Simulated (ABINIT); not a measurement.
# CuO (P-1) in ABINIT: reference runs

Reference runs on CuO: the cell as given and a disturbed copy.

All numbers are computed with ABINIT 10.8.3 (patched build); they aren't measurements. Logs are shortened: lines on timing, memory, paths and dates and some standing lists are left out, and cuts for length are marked. The log counts tension as positive stress, the text compression.

### 1 The structure

The typed cell holds 4 atoms: a = 2.880 Å, b = 2.880 Å, c = 5.176 Å, α = 89.81°, β = 89.81°, γ = 89.22°.

The cell comes from a database or a generator and needn't be the stable form of this composition.

### 2 Single point, PBEsol

Input file run.abi:

```
# Pseudopotentials
pp_dirpath "./"
pseudos "Cu.GGA_PBE-JTH.xml, O.GGA_PBE-JTH.xml"

# Structure
acell 2.8795009639 2.8795445824 5.1763974908 Angstrom
rprim
     1.0000000000     0.0000000000     0.0000000000
     0.0135690756     0.9999079359     0.0000000000
     0.0033798383     0.0033314483     0.9999887390
ntypat 2
znucl 29 8
natom 4
typat 1 1 2 2
xred
     0.0000000000     0.5000000000     0.0000000000
     0.5000000000     0.0000000000     0.5000000000
     0.9984239700     0.0016717800     0.7498871000
     0.0015760300     0.9983282200     0.2501129000
chkprim 0
chksymtnons 0
tolsym 1.0e-6

# Plane-wave basis
ecut 26.0
pawecutdg 48.0
pawxcdev 0

# k points
kptopt 1
ngkpt 9 9 5
nshiftk 1
shiftk 0.0 0.0 0.0

# Exchange and correlation
ixc -116133

# Bands and occupations
nband 30
occopt 3
tsmear 0.05 eV

# SCF cycle
nstep 100
tolvrs 1.0e-9

# Output
iomode 3
prtwf 0
prtden 0
prteig 0
prtebands 0
```

Potentials or basis: JTH PAW PBE v2.0.

Command:

```console
> abinit run.abi > log 2>&1
```

run.abo:

```text
.Version 10.8.3 of ABINIT
 Symmetries : space group P-1 (#  2); Bravais aP (primitive triclinic)
================================================================================
 Values of the parameters that define the memory need of the present run
     intxc =       0    ionmov =       0      iscf =      17    lmnmax =      18
     lnmax =       6     mgfft =      48  mpssoang =       3    mqgrid =    3051
     natom =       4  nloc_mem =       2    nspden =       1   nspinor =       1
    nsppol =       1      nsym =       2    n1xccc =       1    ntypat =       2
    occopt =       3   xclevel =       2
       mpw =        1856          nfft =       34992          nkpt =         203
 PAW method is used; the additional fine FFT grid is defined by:
   mgfftf=        64    nfftf =     82944
================================================================================
================================================================================

--------------------------------------------------------------------------------
------------- Echo of variables that govern the present computation ------------
--------------------------------------------------------------------------------
 -outvars: echo values of preprocessed input variables --------
            acell      5.4414682011E+00  5.4415506281E+00  9.7819735764E+00 Bohr
              amu      6.35460000E+01  1.59994000E+01
          chkprim           0
      chksymtnons           0
             ecut      2.60000000E+01 Hartree
                       outvar_i_n : Printing only first  50 k-points.
              ixc     -116133
                       outvar_i_n : Printing only first  50 k-points.
         kptrlatt        9    0    0      0    9    0      0    0    5
          kptrlen      4.89098679E+01
            natom           4
            nband          30
            ngfft          27      27      48
          ngfftdg          36      36      64
             nkpt         203
            nstep         100
             nsym           2
           ntypat           2
                       prtocc : prtvol=0, do not print more k-points.
           occopt           3
        pawecutdg      4.80000000E+01 Hartree
         pawxcdev           0
           prtden           0
        prtebands           0
           prteig           0
            prtwf           0
            rprim      1.0000000000E+00  0.0000000000E+00  0.0000000000E+00
                       1.3569075600E-02  9.9990793590E-01  0.0000000000E+00
                       3.3798383000E-03  3.3314483000E-03  9.9998873900E-01
          spgroup           2
           tolsym      1.00000000E-06
           tolvrs      1.00000000E-09
           tsmear      1.83746611E-03 Hartree
            typat      1  1  2  2
           useylm           1
                       outvars : Printing only first  50 k-points.
           xangst      1.9536379066E-02  1.4396397399E+00  0.0000000000E+00
                       1.4484981752E+00  8.6224503104E-03  2.5881695997E+00
                       2.8881476697E+00  1.7745250365E-02  3.8816699908E+00
                       4.7921438834E-02  2.8787791300E+00  1.2946692085E+00
            xcart      3.6918405927E-02  2.7205248283E+00  0.0000000000E+00
                       2.7372648450E+00  1.6294069621E-02  4.8909317108E+00
                       5.4578081069E+00  3.3533663225E-02  7.3352931939E+00
                       9.0558394955E-02  5.4401041326E+00  2.4465702278E+00
             xred     -8.5162826664E-19  5.0000000000E-01  0.0000000000E+00
                       5.0000000000E-01 -3.6762486108E-20  5.0000000000E-01
                       9.9842397000E-01  1.6717800000E-03  7.4988710000E-01
                       1.5760300000E-03  9.9832822000E-01  2.5011290000E-01
            znucl       29.00000    8.00000

================================================================================

 chkinp: Checking input parameters for consistency.

================================================================================
== DATASET  1 ==================================================================

--- !DatasetInfo
iteration_state: {dtset: 1, }
dimensions: {natom: 4, nkpt: 203, mband: 30, nsppol: 1, nspinor: 1, nspden: 1, mpw: 1856, }
cutoff_energies: {ecut:  26.0, pawecutdg:  48.0, }
electrons: {nelect:   5.00000000E+01, charge:   0.00000000E+00, occopt:   3.00000000E+00, tsmear:   1.83746611E-03, }
meta: {optdriver: 0, ionmov: 0, optcell: 0, iscf: 17, paral_kgb: 0, }
...

 Real(R)+Recip(G) space primitive vectors, cartesian coordinates (Bohr,Bohr^-1):
 R(1)=  5.4414682  0.0000000  0.0000000  G(1)=  0.1837739 -0.0024939 -0.0006128
 R(2)=  0.0738368  5.4410497  0.0000000  G(2)=  0.0000000  0.1837881 -0.0006123
 R(3)=  0.0330615  0.0325881  9.7818634  G(3)=  0.0000000  0.0000000  0.1022300
[... 98 lines left out ...]
- [ -1.00661120E-04,   1.24998836E-04,  -1.86065442E-04, ]
force_length_stats: {min:   0.00000000E+00, max:   2.45718780E-04, mean:   1.22859390E-04, }
...

 Integrated electronic density in atomic spheres:
 ------------------------------------------------
 Atom  Sphere_radius  Integrated_density
    1        2.00090         17.33140821
    2        2.00090         17.33205462
    3        1.41465          4.49944546
    4        1.41465          4.49944546

================================================================================

 ----iterations are completed or convergence reached----

 Mean square residual over all n,k,spin=   96.145E-09; max=  15.025E-05
 reduced coordinates (array xred) for    4 atoms
      -0.000000000000      0.500000000000      0.000000000000
       0.500000000000     -0.000000000000      0.500000000000
       0.998423970000      0.001671780000      0.749887100000
       0.001576030000      0.998328220000      0.250112900000
 rms dE/dt=  8.2285E-04; max dE/dt=  1.8193E-03; dE/dt below (all hartree)
    1       0.000000000000      0.000000000000      0.000000000000
    2       0.000000000000      0.000000000000      0.000000000000
    3      -0.000547744285      0.000672692377     -0.001819321272
    4       0.000547744285     -0.000672692377      0.001819321272

 cartesian coordinates (angstrom) at end:
    1      0.01953637906608     1.43963973985981     0.00000000000000
    2      1.44849817519771     0.00862245031042     2.58816959969393
    3      2.88814766969389     0.01774525036496     3.88166999084528
    4      0.04792143883369     2.87877912997550     1.29466920854258

 cartesian forces (hartree/bohr) at end:
    1     -0.00000000000000    -0.00000000000000    -0.00000000000000
    2     -0.00000000000000    -0.00000000000000    -0.00000000000000
    3      0.00010066112035    -0.00012499883595     0.00018606544240
    4     -0.00010066112035     0.00012499883595    -0.00018606544240
 frms,max,avg= 1.0031427E-04 1.8606544E-04   0.000E+00  0.000E+00  0.000E+00 h/b

 cartesian forces (eV/Angstrom) at end:
    1     -0.00000000000000    -0.00000000000000    -0.00000000000000
    2     -0.00000000000000    -0.00000000000000    -0.00000000000000
    3      0.00517620292623    -0.00642769858125     0.00956786974039
    4     -0.00517620292623     0.00642769858125    -0.00956786974039
 frms,max,avg= 5.1583673E-03 9.5678697E-03   0.000E+00  0.000E+00  0.000E+00 e/A
 length scales=  5.441468201058  5.441550628077  9.781973576448 bohr
              =  2.879500963900  2.879544582400  5.176397490800 angstroms
 Fermi (or HOMO) energy (hartree) =   0.18642   Average Vxc (hartree)=  -0.41581
 Eigenvalues (hartree) for nkpt= 203  k points:
 kpt#   1, nband= 30, wtk=  0.00247, kpt=  0.0000  0.0000  0.0000 (reduced coord)
  -3.94756   -3.94742   -2.39091   -2.39075   -2.38951   -2.38923   -2.37875   -2.37865
  -0.54771   -0.49871   -0.12466   -0.01876   -0.01773    0.04363    0.05819    0.05835
   0.06000    0.07136    0.08429    0.09644    0.09683    0.09841    0.10154    0.11227
   0.21142    0.21265    0.23897    0.40849    0.45448    0.68129
      occupation numbers for kpt#   1
   2.00000    2.00000    2.00000    2.00000    2.00000    2.00000    2.00000    2.00000
   2.00000    2.00000    2.00000    2.00000    2.00000    2.00000    2.00000    2.00000
   2.00000    2.00000    2.00000    2.00000    2.00000    2.00000    2.00000    2.00000
   0.00000    0.00000    0.00000    0.00000    0.00000    0.00000
 prteigrs : prtvol=0 or 1, do not print more k-points.

--- !EnergyTerms
iteration_state     : {dtset: 1, }
comment             : Components of total free energy in Hartree
kinetic             :  3.68020943019229E+01
hartree             :  1.09639764207904E+02
xc                  : -1.11821188959172E+01
Ewald energy        : -2.40917464926051E+02
psp_core            :  1.44341764542734E+01
local_psp           : -2.74714334979533E+02
PAW spherical_terms : -6.18889205020848E+01
internal            : -4.27826804339486E+02
'-kT*entropy'       : -7.05601205161378E-04
total_energy        : -4.27827509940691E+02
total_energy_eV     : -1.16417796196524E+04
...

--- !EnergyTermsDC
iteration_state     : {dtset: 1, }
comment             : '"Double-counting" decomposition of free energy'
band_energy         : -4.47763082188361E+01
Ewald energy        : -2.40917464926051E+02
psp_core            :  1.44341764542734E+01
xc_dc               : -1.06267910484410E+02
PAW spherical_terms : -5.02992951305271E+01
internal            : -4.27826802305550E+02
'-kT*entropy'       : -7.05601205161378E-04
total_energy_dc     : -4.27827507906755E+02
total_energy_dc_eV  : -1.16417795643062E+04
...

--- !EnergyTermsWithPAWCore
iteration_state     : {dtset: 1, }
comment             : 'Components of total free energy, including PAW core contributions'
Total energy        : -3.45726763547138E+03
Total energy DC     : -3.45726763343744E+03
Total energy (eV)   : -9.40770449845410E+04
Total energy DC (eV): -9.40770449291948E+04
...

 Cartesian components of stress tensor (hartree/bohr^3)
  sigma(1 1)=  1.84941559E-05  sigma(3 2)= -6.06920827E-08
  sigma(2 2)=  2.00240225E-05  sigma(3 1)=  3.71693994E-07
  sigma(3 3)=  1.40669972E-04  sigma(2 1)=  2.63907125E-06

-Cartesian components of stress tensor (GPa)         [Pressure= -1.7573E+00 GPa]
- sigma(1 1)=  5.44116852E-01  sigma(3 2)= -1.78562272E-03
- sigma(2 2)=  5.89127082E-01  sigma(3 1)=  1.09356148E-02
- sigma(3 3)=  4.13865345E+00  sigma(2 1)=  7.76441569E-02

== END DATASET(S) ==============================================================
================================================================================

 -outvars: echo values of variables after computation  --------
            acell      5.4414682011E+00  5.4415506281E+00  9.7819735764E+00 Bohr
           etotal     -4.2782750791E+02
            fcart     -0.0000000000E+00 -0.0000000000E+00 -0.0000000000E+00
                      -0.0000000000E+00 -0.0000000000E+00 -0.0000000000E+00
                       1.0066112035E-04 -1.2499883595E-04  1.8606544240E-04
                      -1.0066112035E-04  1.2499883595E-04 -1.8606544240E-04
            rprim      1.0000000000E+00  0.0000000000E+00  0.0000000000E+00
                       1.3569075600E-02  9.9990793590E-01  0.0000000000E+00
                       3.3798383000E-03  3.3314483000E-03  9.9998873900E-01
           strten      1.8494155882E-05  2.0024022521E-05  1.4066997161E-04
                      -6.0692082664E-08  3.7169399351E-07  2.6390712519E-06
           xangst      1.9536379066E-02  1.4396397399E+00  0.0000000000E+00
                       1.4484981752E+00  8.6224503104E-03  2.5881695997E+00
                       2.8881476697E+00  1.7745250365E-02  3.8816699908E+00
                       4.7921438834E-02  2.8787791300E+00  1.2946692085E+00
             xred     -8.5162826664E-19  5.0000000000E-01  0.0000000000E+00
                       5.0000000000E-01 -3.6762486108E-20  5.0000000000E-01
                       9.9842397000E-01  1.6717800000E-03  7.4988710000E-01
                       1.5760300000E-03  9.9832822000E-01  2.5011290000E-01
 Calculation completed.
```

Wall time 5 min (1 thread of AMD EPYC 9R45 (Zen 5), shared host); peak memory 0.38 GiB.

What came out:

```
Free energy                                           : -11641.7796 eV
Pressure                                              : -1.8 GPa
Largest force                                         : 0.013 eV/Å
Band gap on the k mesh                                : none (metal or under the smearing width)
Valence electrons inside the program's atomic spheres : Cu 17.33; O 4.50
```

Forces on the atoms (eV/Å):
```
Cu   0.000  0.000  0.000
Cu   0.000  0.000  0.000
O    0.005 -0.006  0.010
O   -0.005  0.006 -0.010
```

Caveat: the PAW data sets were made with another functional, which shifts forces and pressure a little; the run has no spin polarisation; semilocal functionals often make such compounds metallic where correlation or magnetic order opens a gap, which also shifts bond lengths.

### 3 Single point, PBEsol (atoms moved at random, drawn with an rms of 0.05 Å)

Input file run.abi:

```
pp_dirpath "./"
pseudos "Cu.GGA_PBE-JTH.xml, O.GGA_PBE-JTH.xml"

acell 3*1.0
rprim
     5.4414681974     0.0000000000     0.0000000000
     0.0738368116     5.4410496527     0.0000000000
     0.0330614886     0.0325881396     9.7818634150
ntypat 2
znucl 29 8
natom 4
typat 1 1 2 2
xred
    -0.0130100000     0.5065550000    -0.0001290000
     0.4863870000     0.0009910000     0.5025370000
     0.9959260000    -0.0093790000     0.7470280000
     0.0000390000     0.9917150000     0.2500130000
chkprim 0
chksymtnons 0
tolsym 1.0e-6

ecut 26.0
pawecutdg 48.0
pawxcdev 0

kptopt 1
ngkpt 9 9 5
nshiftk 1
shiftk 0.0 0.0 0.0

ixc -116133

nband 30
occopt 3
tsmear 0.00183747

nstep 100
tolvrs 1.0e-9

iomode 3
prtwf 0
prtden 0
prteig 0
prtebands 0
enunit 1
```

Potentials or basis: JTH PAW PBE v2.0.

Command:

```console
> abinit run.abi > log 2>&1
```

Wall time 5.4 min (1 thread of AMD EPYC 9R45 (Zen 5), shared host); peak memory 0.38 GiB.

It converged, with:

| Item | Value |
| --- | --- |
| Free energy | -11641.7484 eV |
| Pressure | -1.4 GPa |
| Largest force | 0.665 eV/Å |
| Band gap on the k mesh | none (metal or under the smearing width) |
| Valence electrons inside the program's atomic spheres | Cu 17.32, 17.33; O 4.50 |

Forces in eV/Å, atoms in the order of the input:
```
Cu   0.128 -0.653 -0.012
Cu   0.523 -0.121 -0.314
O   -0.334  0.404  0.283
O   -0.317  0.370  0.044
```

Stress tensor (GPa, compression positive):
```
-0.04  0.04 -0.12
 0.04 -0.62 -0.23
-0.12 -0.23 -3.60
```

Levels at points of the mesh, in eV from the Fermi level:
| k point | band 22 | band 23 | band 24 | band 25 | band 26 | band 27 | band 28 | band 29 |
| --- | --- | --- | --- | --- | --- | --- | --- | --- |
| (0.00, 0.00, 0.00) | -2.37 | -2.30 | -2.00 | 0.66 | 0.72 | 1.43 | 6.06 | 7.29 |

Caveat: the PAW data sets were made with another functional, which shifts forces and pressure a little; the run has no spin polarisation; semilocal functionals often make such compounds metallic where correlation or magnetic order opens a gap, which also shifts bond lengths.
